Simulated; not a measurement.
**Sr2HN: a line through an energy map**

Aim: follow the energy of Sr2HN (R-3m, No. 166; 4 atoms in the cell) along one coordinate, shift of Sr1 along [0 0 1], with the other held at c/a of the conventional cell at fixed volume = 5.418.

Method: DFT PBE, scalar-relativistic, plane waves, PAW.

16 further runs of the same task are left out: 16 set aside as unsound or not needed.

## Step 1: The system as given

It takes space group R-3m (No. 166, trigonal). Conventional cell: a = 3.819 Å, b = 3.819 Å, c = 19.040 Å, α = 90.00°, β = 90.00°, γ = 120.00°. Sr (site symmetry 3m) is surrounded by 3 N at 2.59 Å and 3 H at 2.85 Å. H (site symmetry -3m) is surrounded by 6 Sr at 2.85 Å. N (site symmetry -3m) has 6 Sr at 2.59 Å as nearest neighbours.

As a file:

```xyz
4
Lattice="1.9094 1.1024 6.3468 -1.9094 1.1024 6.3468 0.0000 -2.2048 6.3468" Properties=species:S:1:pos:R:3 pbc="T T T"
Sr    0.0000    0.0000   14.5003
Sr    0.0000    0.0000    4.5401
H     0.0000    0.0000    0.0000
N     0.0000    0.0000    9.5202
```

It goes back to an entry of the Materials Project, which need not be the stable form.

This cell was relaxed beforehand with the same method: volume 20.04 Å³/atom, gap on the mesh 1.91 eV.

## Step 2: Plan of the line

Atoms count from 1 in the order of the input.

The energy is mapped over a free internal coordinate and the cell.

- shift of Sr1 along [0 0 1], its symmetry partners moved as symmetry demands (measured in the relaxed cell): 7 values from −0.311 to 0.311 Å
- c/a of the conventional cell at fixed volume: 7 values from 4.338 to 5.634

Nothing else is relaxed (all other coordinates fixed). Energies count from the relaxed crystal. Points are written as (first, second).

## Step 3: Point (−0.311 Å, 5.418)

File input.yaml:

```yaml
crystal:
  lattice:
    - [1.8572232532, 1.0722683452, 6.7084142056]
    - [-1.8572232532, 1.0722683452, 6.7084142056]
    - [0.0, -2.1445366904, 6.7084142056]
  atoms:
    - { symbol: Sr, position: [0.7452205874, 0.7452205874, 0.7452205874] }
    - { symbol: Sr, position: [0.2547794126, 0.2547794126, 0.2547794126] }
    - { symbol: H, position: [0.0, 0.0, 0.0] }
    - { symbol: "N", position: [0.5, 0.5, 0.5] }
basis:
  ecutwfc: 520.0
kpoints:
  mp_grid: { grid: [9, 9, 9] }
hamiltonian:
  xc: pbe
scf:
  occupations: { method: gaussian, width: 0.05 }
output:
  forces: true
  stress: true
  eigenvalues: true
```

Run with:

```console
dft run input.yaml --threads 1 --pin off --max-ram 2048MiB --backend cpu --events-out ev --progress --plain --runs-dir out
```

The log of the run (excerpt; [...] marks lines left out):

```text
Warning: RAYON_NUM_THREADS=1 ignored (pool sized by the plan → 1); use --threads N
[...]
Pseudopotentials: kind: paw
Pseudopotential: Sr, paw, valence charge 10, recommended cutoff 420 eV (normal), Sr.paw
Pseudopotential: H, paw, valence charge 1, recommended cutoff 420 eV (normal), H.paw
Pseudopotential: N, paw, valence charge 5, recommended cutoff 420 eV (normal), N.paw
Functional definition: PBE
[...]
Crystal: 4 atoms, lattice volume = 80.156 Å³
Basis set: ecut = 520 eV, 2137 PW (Γ), FFT grids on a1−a3, a2−a3, a3, exchange–correlation on 60×60×108 points (8 copies of the dense FFT grid, shifted against one another)
Bands: 17, of which v1, the nominal top of the filled ones, is band 13 counted from 1 (12 counted from 0)
Symmetry: 12 space group operations
Space group: R-3m (ITA 166), of the structure as read, at distance tolerance 4.3e-5 Å
k-points: 85 of 729
[...]
SCF iter   1: F=—  HF=-7489.255377 eV  |F-HF|=—  |Δ(HF+E_count)|=         —  Δρ=8.77e-3  dr2=1.62e-1  ethr=1.77e-3  ⟨swp⟩=10.5  Hψ=10703  notcnv=0
[...]
SCF iter   7: F=-7489.242492 eV  HF=-7489.242492 eV  |F-HF|=1.42e-9  |Δ(HF+E_count)|=   1.54e-7  Δρ=3.76e-6  dr2=1.29e-8  ethr=3.85e-10  ⟨swp⟩=7.1  Hψ=7669  notcnv=0
[...]
SCF converged after 7 iterations
Free energy (F): -7489.242492 eV
[...]
E sigma→0 (E₀):  -7489.240855 eV
Entropy (-TS):   -0.003274 eV (-0.819 meV/atom)
Fermi energy:    7.988266 eV
[...]
--- Forces (eV/Å), atoms counted from 1 ---
  atom   1  Sr    -0.00000000    -0.00000000     3.39005422
  atom   2  Sr     0.00000000     0.00000000    -3.39005422
  atom   3  H      0.00000000     0.00000000     0.00000000
  atom   4  N     -0.00000000    -0.00000000     0.00000000
[...]
--- Stress (GPa, compression-positive) ---
        2.575933       0.000000      -0.000000
        0.000000       2.575933       0.000000
       -0.000000       0.000000     -16.627750
  P = ⅓ Tr σ = -3.8253 GPa (-38.253 kbar)
--- Band table (eV; the first three rows and the last of 85) ---
  k-point 0: bands = ["-27.4108", "-27.3621", "-9.7775", "-9.1987", "-9.1987", "-9.1690", "-9.1530", "-9.1530", "-3.3071", "2.4399", "5.6090", "7.9494", "7.9494", "9.9555", "10.3753", "11.4957", "11.4957"]
[...]
```

It took 7.8 s on 1 thread of Intel Xeon Platinum 8259CL at 2.50GHz (Skylake/Cascade Lake), shared host; peak memory 0.49 GiB.

On the map this point reads 381 meV/atom.

## Step 4: Variant: xc lda, preconditioner none, ecutwfc left out

input.yaml, as its differences from that of step 3:

```diff
@@ -10,4 +10,2 @@
     - { symbol: "N", position: [0.5, 0.5, 0.5] }
-basis:
-  ecutwfc: 520.0
 kpoints:
@@ -15,8 +13,9 @@
 hamiltonian:
-  xc: pbe
+  xc: lda
 scf:
   occupations: { method: gaussian, width: 0.05 }
+  mixing: { preconditioner: none }
 output:
   forces: true
+  eigenvalues: true
   stress: true
-  eigenvalues: true
```

Run with:

```console
dft run input.yaml --threads 1 --pin off --max-ram 2048MiB --backend cpu --events-out ev --progress --plain --runs-dir out
```

The log of the run (excerpt; [...] marks lines left out):

```text
Warning: RAYON_NUM_THREADS=1 ignored (pool sized by the plan → 1); use --threads N
[...]
Pseudopotentials: kind: paw
Pseudopotential: Sr, paw, valence charge 10, recommended cutoff 420 eV (normal), Sr.paw
Pseudopotential: H, paw, valence charge 1, recommended cutoff 420 eV (normal), H.paw
Pseudopotential: N, paw, valence charge 5, recommended cutoff 420 eV (normal), N.paw
Functional definition: SPW92
[...]
Crystal: 4 atoms, lattice volume = 80.156 Å³
Basis set: ecut = 420 eV, 1559 PW (Γ), FFT grids on a1−a3, a2−a3, a3
Bands: 17, of which v1, the nominal top of the filled ones, is band 13 counted from 1 (12 counted from 0)
Symmetry: 12 space group operations
Space group: R-3m (ITA 166), of the structure as read, at distance tolerance 4.3e-5 Å
k-points: 85 of 729
[...]
SCF converged after 8 iterations
Free energy (F): -7279.390445 eV
[...]
E sigma→0 (E₀):  -7279.388778 eV
Entropy (-TS):   -0.003333 eV (-0.833 meV/atom)
Fermi energy:    7.616311 eV
[...]
--- Forces (eV/Å), atoms counted from 1 ---
  atom   1  Sr    -0.00000000    -0.00000000     3.48399591
  atom   2  Sr     0.00000000     0.00000000    -3.48399591
  atom   3  H      0.00000000     0.00000000    -0.00000000
  atom   4  N     -0.00000000     0.00000000     0.00000000
[...]
--- Stress (GPa, compression-positive) ---
       -1.359717       0.000000      -0.000000
        0.000000      -1.359717       0.000000
       -0.000000       0.000000     -20.437759
  P = ⅓ Tr σ = -7.7191 GPa (-77.191 kbar)
--- Band table (eV; the first three rows and the last of 85) ---
  k-point 0: bands = ["-27.5862", "-27.5361", "-9.9932", "-9.3871", "-9.3871", "-9.3648", "-9.3398", "-9.3398", "-3.4319", "2.2180", "5.1963", "7.5775", "7.5775", "9.5534", "9.9841", "11.0969", "11.0969"]
[...]
```

It took 6.3 s on 1 thread of Intel Xeon Platinum 8259CL at 2.50GHz (Skylake/Cascade Lake), shared host; peak memory 0.39 GiB.

| run | ending | energy change | pressure (GPa) | gap (eV) | force (eV/Å) | cycles | time |
| --- | --- | --- | --- | --- | --- | --- | --- |
| step 3 | converged | - | -3.8 | 0.00 | 3.39 | 7 | 7.8 s |
| variant | converged | not comparable | -7.7 | 0.00 | 3.48 | 8 | 6.3 s |

A change of functional puts the total energy on another scale; the pressure goes from -3.8 to -7.7 GPa and the largest force goes from 3.39 to 3.48 eV/Å. The cutoff changed too.

## Step 5: Point (−0.207 Å, 5.418)

input.yaml, as its differences from that of step 3:

```diff
@@ -6,4 +6,4 @@
   atoms:
-    - { symbol: Sr, position: [0.7452205874, 0.7452205874, 0.7452205874] }
-    - { symbol: Sr, position: [0.2547794126, 0.2547794126, 0.2547794126] }
+    - { symbol: Sr, position: [0.7506668865, 0.7506668865, 0.7506668865] }
+    - { symbol: Sr, position: [0.2493331135, 0.2493331135, 0.2493331135] }
     - { symbol: H, position: [0.0, 0.0, 0.0] }
@@ -22 +22,5 @@
   eigenvalues: true
+  write_density: true
+  write_potential: true
+  elf: true
+  volumetric_format: npy
```

Run with:

```console
dft run input.yaml --threads 1 --pin off --max-ram 2048MiB --backend cpu --events-out ev --progress --plain --runs-dir out
```

The log of the run:

```text
Warning: RAYON_NUM_THREADS=1 ignored (pool sized by the plan → 1); use --threads N
basis.fft_grid_basis auto: the FFT boxes are laid along the combinations [[1, -1, 0], [0, 1, 0], [0, -1, 1]] of the cell's own vectors, 3.714, 7.043 and 3.714 Å long. The dense box has 30×54×30 points. Along the cell's own vectors, as sized, it would have 54×54×54, 3.24 times as many. Of the 12 symmetry operations that the crystal satisfies within crystal.symmetry.tolerance (time reversal apart; of a slab, those that keep its plane) the dense box along the cell's own vectors carries 12, and the one as laid loses 8 of those. basis.fft_grid_basis: typed keeps the cell's own vectors: state it where this run's energies or levels are differenced outside the engine with another run's, or held beside a run that keeps those vectors. Those combinations have planes normal to reciprocal vector 3, as the cell's own vectors have. Each planar average written beside output.write_density, output.write_potential has a row for each plane of the box: 30. The volumetric files lie along those combinations, not along the cell's own vectors: a cube or XSF file states them, and fields.json those of NumPy files.
Engine: dft, x86_64-unknown-linux-gnu
Pseudopotentials: kind: paw
Pseudopotential: Sr, paw, valence charge 10, recommended cutoff 420 eV (normal), Sr.paw
Pseudopotential: H, paw, valence charge 1, recommended cutoff 420 eV (normal), H.paw
Pseudopotential: N, paw, valence charge 5, recommended cutoff 420 eV (normal), N.paw
Functional definition: PBE
  parameter kappa = 0.804
  parameter beta = 0.06672455060314922
  exchange = pbe_x(kappa = kappa, mu = beta*pi^2/3)
  correlation = pbe_c(beta = beta)
Crystal: 4 atoms, lattice volume = 80.156 Å³
Basis set: ecut = 520 eV, 2137 PW (Γ), FFT grids on a1−a2, a2, −a2+a3, exchange–correlation on 60×108×60 points (8 copies of the dense FFT grid, shifted against one another)
Bands: 17, of which v1, the nominal top of the filled ones, is band 13 counted from 1 (12 counted from 0)
Symmetry: 12 space group operations
Space group: R-3m (ITA 166), of the structure as read, at distance tolerance 4.3e-5 Å
k-points: 85 of 729
Non-local potential: Sr, projectors of the file, l = 0: 3, l = 1: 2, l = 2: 2
Non-local potential: H, projectors of the file, l = 0: 2, l = 1: 1
Non-local potential: N, projectors of the file, l = 0: 2, l = 1: 2, l = 2: 1
PAW form: soft (Blöchl's): semilocal exchange-correlation on the pseudo side does not see the compensation charge
PAW one-centre angular grid: Sr, 110 points (default); XC on 64 Gauss nodes
PAW one-centre angular grid: H, 110 points (default); XC on 64 Gauss nodes
PAW one-centre angular grid: N, 110 points (default); XC on 64 Gauss nodes
Initial density: superposition of atomic densities (neutral atoms: chi_scale 0, normalization atom), corrected by the library's trained network
Initial wavefunctions: pseudopotential atomic-orbital guess
Functional: x = pbe(κ = 0.804, μ = 0.2195149727645171), c = pbe(β = 0.06672455060314922)
SCF iter   1: F=—  HF=-7489.940126 eV  |F-HF|=—  |Δ(HF+E_count)|=         —  Δρ=6.35e-3  dr2=9.94e-2  ethr=1.77e-3  ⟨swp⟩=10.1  Hψ=10472  notcnv=0
preconditioner: auto → none  [insulator: Δε(μ)=0.467 eV  Ē_g=13.448 eV  σ=0.050 eV  W_gap=1.00  n_scr=16 (ndim 8)  ℏωp=19.5 eV  f_vac=0.000  D(μ)=0.00/eV (n_scr^D=0)  ε∞_Penn≈3.1]
SCF iter   2: F=—  HF=-7489.927734 eV  |F-HF|=—  |Δ(HF+E_count)|=   1.24e-2  Δρ=2.96e-3  dr2=1.07e-2  ethr=3.82e-4  ⟨swp⟩=3.1  Hψ=2870  notcnv=0
SCF iter   3: F=—  HF=-7489.926272 eV  |F-HF|=—  |Δ(HF+E_count)|=   1.46e-3  Δρ=1.14e-3  dr2=6.42e-4  ethr=4.13e-5  ⟨swp⟩=2.8  Hψ=2291  notcnv=0
SCF iter   4: F=—  HF=-7489.926447 eV  |F-HF|=—  |Δ(HF+E_count)|=   1.75e-4  Δρ=2.07e-4  dr2=2.48e-5  ethr=2.47e-6  ⟨swp⟩=2.3  Hψ=2391  notcnv=0
SCF iter   5: F=—  HF=-7489.926449 eV  |F-HF|=—  |Δ(HF+E_count)|=   1.56e-6  Δρ=7.84e-5  dr2=4.82e-6  ethr=9.53e-8  ⟨swp⟩=2.1  Hψ=2481  notcnv=0
SCF iter   6: F=—  HF=-7489.926448 eV  |F-HF|=—  |Δ(HF+E_count)|=   3.41e-7  Δρ=2.63e-5  dr2=6.00e-7  ethr=1.86e-8  ⟨swp⟩=2.6  Hψ=2498  notcnv=0
SCF iter   7: F=-7489.926448 eV  HF=-7489.926448 eV  |F-HF|=5.71e-8  |Δ(HF+E_count)|=   2.45e-8  Δρ=1.11e-5  dr2=9.37e-8  ethr=3.85e-10  ⟨swp⟩=12.2  Hψ=12647  notcnv=0
SCF 1 converged in 7 iterations: F = -7489.926448 eV  dr2 = 9.37e-8
SCF converged after 7 iterations
Free energy (F): -7489.926448 eV
Harris-Foulkes:  -7489.926448 eV  (|F-HF|=5.71e-8)
Internal energy: -7489.926442 eV  (E = F + TS)
E sigma→0 (E₀):  -7489.926445 eV
Entropy (-TS):   -0.000007 eV (-0.002 meV/atom)
Fermi energy:    7.930313 eV
--- Per-component energies (eV) ---
  E_band       = -177.572619
  E_kinetic    = 629.282281
  E_local      = -1512.863662  (includes V_loc(G=0)·N_el)
  E_nonlocal   = 450.477883
  E_hartree    = 383.384786
  E_xc         = -415.525140
  E_vxc        = -411.814308  (∫ρ·V_xc dr)
  E_paw        = -5515.863482  (= ΣΔE_a)
  E_vpaw       = -99.420734  (= ΣTr[D̂ρ^β])
  E_aug_tail   = -0.000288  (compensation charges beyond the density's cutoff)
  E_ewald      = -1508.818820
  E_smearing   = -0.000007  (= −TS)
  E_closure    = 0.000000  (closes the sum)
  Σ components = -7489.926448   (vs F -7489.926448, Δ=0.00e0)
--- Forces (eV/Å), atoms counted from 1 ---
  atom   1  Sr    -0.00000000    -0.00000000     2.78329502
  atom   2  Sr     0.00000000     0.00000000    -2.78329502
  atom   3  H     -0.00000000     0.00000000     0.00000000
  atom   4  N     -0.00000000     0.00000000    -0.00000000
  max |Σ_I F_I| component: 4.44e-16 eV/Å
--- Stress (GPa, compression-positive) ---
        1.840489       0.000000      -0.000000
        0.000000       1.840489       0.000000
       -0.000000       0.000000     -14.731659
  P = ⅓ Tr σ = -3.6836 GPa (-36.836 kbar)
--- Band table (eV; the first three rows and the last of 85) ---
  k-point 0: bands = ["-27.2141", "-27.1731", "-9.6102", "-9.0125", "-9.0013", "-9.0013", "-8.9660", "-8.9660", "-3.2611", "2.6263", "5.5912", "7.7698", "7.7698", "10.3680", "10.3866", "11.6957", "11.6957"]
  k-point 1: bands = ["-27.2058", "-27.1672", "-9.5737", "-9.0763", "-9.0562", "-9.0168", "-9.0143", "-8.9835", "-3.2173", "2.6872", "5.7950", "7.6335", "7.7747", "10.1034", "10.5924", "10.9296", "11.4892"]
  k-point 2: bands = ["-27.1841", "-27.1528", "-9.4784", "-9.2717", "-9.2574", "-9.0554", "-9.0278", "-9.0247", "-3.1316", "2.8976", "6.2228", "7.2065", "7.7639", "9.5710", "9.9264", "10.6351", "11.7122"]
  k-point 84: bands = ["-27.1881", "-27.1851", "-9.3551", "-9.2883", "-9.0644", "-9.0363", "-9.0131", "-8.9873", "-3.1619", "2.5425", "6.5521", "7.4450", "7.8072", "8.4892", "10.4679", "11.6029", "11.6652"]
```

Run time: 10 s. Hardware: 1 thread of Intel Xeon Platinum 8259CL at 2.50GHz (Skylake/Cascade Lake), shared host; peak memory 0.48 GiB.

The maps below are laid out on this run's own conventional cell (a, b, c = 3.714, 3.714, 20.125 Å).

Density in a lattice plane of the grid's cell (edges 3.71 and 20.13 Å, at 0.000 of the third edge), which holds Sr and H and N.

Ten even steps from '0' (0.03 e/Å³) to '9' (3.51 e/Å³):
```
000000
000000
000000
100000
360006
100000
000000
000000
000000
940004
000000
000000
000000
100000
360006
100000
000000
000000
000000
500000
```
Columns run along the first of these edges and rows up along the second, over one cell in 6 and 20 even steps from the bottom left corner. Atoms in the plane (fractional): Sr at (1.00, 0.75), Sr at (0.00, 0.25), H at (0.00, 0.00), N at (1.00, 0.50).

ELF in the same plane.

Values, 12 rows by 6 columns:
```
0.05 0.03 0.24 0.51 0.22 0.03
0.03 0.11 0.54 0.70 0.54 0.11
0.00 0.85 0.24 0.06 0.23 0.84
0.03 0.04 0.37 0.66 0.36 0.04
0.39 0.11 0.22 0.62 0.23 0.11
0.01 0.84 0.54 0.07 0.54 0.84
0.39 0.11 0.23 0.62 0.22 0.11
0.03 0.04 0.36 0.66 0.37 0.04
0.00 0.84 0.23 0.06 0.24 0.85
0.03 0.11 0.54 0.70 0.54 0.11
0.05 0.03 0.22 0.51 0.24 0.03
1.00 1.00 0.37 0.03 0.37 1.00
```
Columns run along the first of these edges and rows up along the second, over one cell in 6 and 12 even steps from the bottom left corner. Atoms in the plane (fractional): Sr at (1.00, 0.75), Sr at (0.00, 0.25), H at (0.00, 0.00), N at (1.00, 0.50).

Both are smooth fields of the valence electrons: close to the nuclei they are not physical.

Outside the cores ELF peaks at 1.00 at H; 0.84 in the shell around N, 0.7 Å from N.

On the map this point reads 210 meV/atom.

## Step 6: The run at (−0.104 Å, 5.418)

File input.yaml:

```yaml
crystal:
  lattice:
    - [1.8572232532, 1.0722683452, 6.7084142056]
    - [-1.8572232532, 1.0722683452, 6.7084142056]
    - [0.0, -2.1445366904, 6.7084142056]
  atoms:
    - { symbol: Sr, position: [0.7561079337, 0.7561079337, 0.7561079337] }
    - { symbol: Sr, position: [0.2438920663, 0.2438920663, 0.2438920663] }
    - { symbol: H, position: [0.0, 0.0, 0.0] }
    - { symbol: "N", position: [0.5, 0.5, 0.5] }
basis:
  ecutwfc: 520.0
kpoints:
  mp_grid: { grid: [9, 9, 9] }
hamiltonian:
  xc: pbe
scf:
  occupations: { method: gaussian, width: 0.05 }
output:
  forces: true
  stress: true
  eigenvalues: true
```

Run with:

```console
dft run input.yaml --threads 1 --pin off --max-ram 2048MiB --backend cpu --events-out ev --progress --plain --runs-dir out
```

The log of the run (excerpt; [...] marks lines left out):

```text
[...]
SCF converged after 7 iterations
Free energy (F): -7490.426980 eV
[...]
E sigma→0 (E₀):  -7490.426980 eV
Fermi energy:    7.877513 eV
[...]
--- Forces (eV/Å), atoms counted from 1 ---
  atom   1  Sr    -0.00000000    -0.00000000     1.74478204
  atom   2  Sr     0.00000000     0.00000000    -1.74478204
  atom   3  H     -0.00000000     0.00000000    -0.00000000
  atom   4  N     -0.00000000     0.00000000     0.00000000
[...]
--- Stress (GPa, compression-positive) ---
        1.528654       0.000000      -0.000000
        0.000000       1.528654       0.000000
       -0.000000       0.000000     -10.084373
  P = ⅓ Tr σ = -2.3424 GPa (-23.424 kbar)
--- Band table (eV; the first three rows and the last of 85) ---
  k-point 0: bands = ["-27.0482", "-27.0002", "-9.5266", "-8.8613", "-8.8367", "-8.8367", "-8.7982", "-8.7982", "-3.3811", "2.9044", "5.4731", "7.3845", "7.3845", "10.4657", "10.7108", "11.8142", "11.8142"]
[...]
```

Run time: 8.8 s. Hardware: 1 thread of Intel Xeon Platinum 8259CL at 2.50GHz (Skylake/Cascade Lake), shared host; peak memory 0.48 GiB.

That is 84 meV/atom from the zero.

## Step 7: The run at (0.000 Å, 5.418)

input.yaml, as its differences from that of step 6:

```diff
@@ -6,4 +6,4 @@
   atoms:
-    - { symbol: Sr, position: [0.7561079337, 0.7561079337, 0.7561079337] }
-    - { symbol: Sr, position: [0.2438920663, 0.2438920663, 0.2438920663] }
+    - { symbol: Sr, position: [0.7615542329, 0.7615542329, 0.7615542329] }
+    - { symbol: Sr, position: [0.2384457671, 0.2384457671, 0.2384457671] }
     - { symbol: H, position: [0.0, 0.0, 0.0] }
```

Run with:

```console
dft run input.yaml --threads 1 --pin off --max-ram 2048MiB --backend cpu --events-out ev --progress --plain --runs-dir out
```

The log of the run (excerpt; [...] marks lines left out):

```text
Warning: RAYON_NUM_THREADS=1 ignored (pool sized by the plan → 1); use --threads N
[...]
Pseudopotentials: kind: paw
Pseudopotential: Sr, paw, valence charge 10, recommended cutoff 420 eV (normal), Sr.paw
Pseudopotential: H, paw, valence charge 1, recommended cutoff 420 eV (normal), H.paw
Pseudopotential: N, paw, valence charge 5, recommended cutoff 420 eV (normal), N.paw
Functional definition: PBE
[...]
Crystal: 4 atoms, lattice volume = 80.156 Å³
Basis set: ecut = 520 eV, 2137 PW (Γ), FFT grids on a1−a3, a2−a3, a3, exchange–correlation on 60×60×108 points (8 copies of the dense FFT grid, shifted against one another)
Bands: 17, of which v1, the nominal top of the filled ones, is band 13 counted from 1 (12 counted from 0)
Symmetry: 12 space group operations
Space group: R-3m (ITA 166), of the structure as read, at distance tolerance 4.3e-5 Å
k-points: 85 of 729
[...]
SCF iter   7: F=-7490.673016 eV  HF=-7490.673016 eV  |F-HF|=3.17e-9  |Δ(HF+E_count)|=   5.34e-9  Δρ=2.91e-6  dr2=6.63e-9  ethr=3.85e-10  ⟨swp⟩=7.0  Hψ=7764  notcnv=0
[...]
SCF converged after 7 iterations
Free energy (F): -7490.673016 eV
[...]
E sigma→0 (E₀):  -7490.673016 eV
Fermi energy:    7.810573 eV
[...]
--- Forces (eV/Å), atoms counted from 1 ---
  atom   1  Sr     0.00000000    -0.00000000     0.46313217
  atom   2  Sr     0.00000000     0.00000000    -0.46313217
  atom   3  H     -0.00000000     0.00000000    -0.00000000
  atom   4  N     -0.00000000     0.00000000    -0.00000000
[...]
--- Stress (GPa, compression-positive) ---
        2.241355       0.000000      -0.000000
        0.000000       2.241355       0.000000
       -0.000000       0.000000      -4.683491
  P = ⅓ Tr σ = -0.0669 GPa (-0.669 kbar)
--- Band table (eV; the first three rows and the last of 85) ---
  k-point 0: bands = ["-26.9504", "-26.8775", "-9.5575", "-8.7456", "-8.7416", "-8.7416", "-8.6839", "-8.6839", "-3.5543", "3.2077", "5.2814", "6.9029", "6.9029", "10.6292", "10.9491", "11.8086", "11.8086"]
[...]
```

It took 8.2 s on 1 thread of Intel Xeon Platinum 8259CL at 2.50GHz (Skylake/Cascade Lake), shared host; peak memory 0.48 GiB.

That is 23 meV/atom from the zero.

[end of part 1 of 2]
